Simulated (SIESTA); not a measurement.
The system is SnS.

```
Sn S
1.0
    11.20000    0.00000    0.00000
     0.00000    3.98700    0.00000
     0.00000    0.00000    4.33400
Sn S
4 4
Direct
  0.88060 0.75000 0.88020
  0.61940 0.25000 0.38020
  0.38060 0.75000 0.61980
  0.11940 0.25000 0.11980
  0.14920 0.75000 0.52070
  0.35080 0.25000 0.02070
  0.64920 0.75000 0.97930
  0.85080 0.25000 0.47930
```

Base run:

```yaml
Program: SIESTA 5.4.2
Functional: VV10
Potentials_or_basis: PseudoDojo 0.4 standard (PBE files)
Basis: DZP (energy shift 0.002 Ry)
Grid_cutoff: 500 Ry
Energy_shift: 0.002 Ry
k_mesh: 3 × 7 × 6
Occupations: fermi-dirac, width 0.05 eV
Spin: no spin polarisation
```

Its results: band gap on the k mesh 0.99 eV, indirect (least direct gap 1.06 eV); pressure 5.5 GPa; largest force 0.608 eV/Å.

**Question.** The run is repeated on the same cell with these changes: functional from VV10 to AM05; potentials or basis from PseudoDojo 0.4 standard (PBE files) to PseudoDojo 0.4 standard (PBEsol files). What comes out?

**Answer.** Band gap on the k mesh 0.93 eV, indirect (least direct gap 0.97 eV); pressure 1.2 GPa; largest force 0.320 eV/Å.

Caveats: semicore shells carry a single zeta, which can move pressures by several GPa and volumes by a few percent; the potentials were made for another functional, which shifts forces and pressure; spin-orbit coupling is left out, which moves the levels of the heavy elements; the mesh misses the band edges, which the band path finds closer together; the basis of atomic orbitals isn't converged, which shifts pressures, moduli and gaps; the non-local part is tabulated coarsely and may be off by about a percent (some runs).

Wall time of the runs with 8 atoms in the input: AM05 band structure, 1.8 min on one thread of Arm Neoverse V2; VV10 band structure, 2.8 min on one thread of Intel Xeon Platinum 8488C (Sapphire Rapids). This isn't a like-for-like benchmark. The hosts were shared with other jobs.
